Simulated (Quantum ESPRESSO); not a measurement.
The system is CaAlSiH.

```
CELL_PARAMETERS angstrom
4.14328 0.00000 0.00000
-2.07164 3.58819 0.00000
0.00000 0.00000 4.69823
ATOMIC_POSITIONS crystal
Ca 0.00000 0.00000 0.99992
Si 0.33333 0.66667 0.56589
Al 0.66667 0.33333 0.45711
H 0.66667 0.33333 0.08378
```

The cell comes from a database or a generator and needn't be the stable form of this composition.

* Program: Quantum ESPRESSO 7.5
* Task: single point
* Functional: PBE
* Potentials or basis: SSSP 1.3 efficiency PBE
* Cutoff: 816 eV
* Density cutoff: 6531 eV
* k mesh: 8 × 8 × 6
* Occupations: fermi-dirac, width 0.05 eV
* Spin: no spin polarisation

On this cell: pressure 0.0 GPa; largest force 0.006 eV/Å; band gap on the k mesh 0.37 eV, indirect (least direct gap 1.24 eV).

The same run follows on a disturbed copy (atoms moved at random, drawn with an rms of 0.05 Å):

```
CELL_PARAMETERS angstrom
4.14328 0.00000 0.00000
-2.07164 3.58819 0.00000
0.00000 0.00000 4.69823
ATOMIC_POSITIONS crystal
Ca 0.99552 0.99427 0.99366
Si 0.33654 0.66827 0.56827
Al 0.65892 0.33349 0.46045
H 0.67816 0.33198 0.09482
```

Task: What changes?

Result: The energy moves by +4.7 meV/atom; pressure 0.4 GPa; largest force 0.429 eV/Å; band gap on the k mesh 0.29 eV, indirect (least direct gap 1.05 eV).

Forces on the atoms (eV/Å):
```
Ca   0.011  0.049  0.130
Si  -0.343 -0.057  0.033
Al   0.427 -0.001  0.050
H   -0.095  0.008 -0.213
```

Stress tensor (GPa, compression positive):
```
 0.00 -0.40 -0.12
-0.40  0.27  0.03
-0.12  0.03  0.79
```

A k mesh can miss the band edges.

Of two timed runs behind this (PBE single point; inputs of 4 atoms), the shorter took 77 s of wall time and the longer 3.4 min, on one thread of Arm Neoverse V1. Launch command of the longer: `OMP_NUM_THREADS=1 pw.x -in pw.in > pw.out`. The hosts were shared with other jobs.
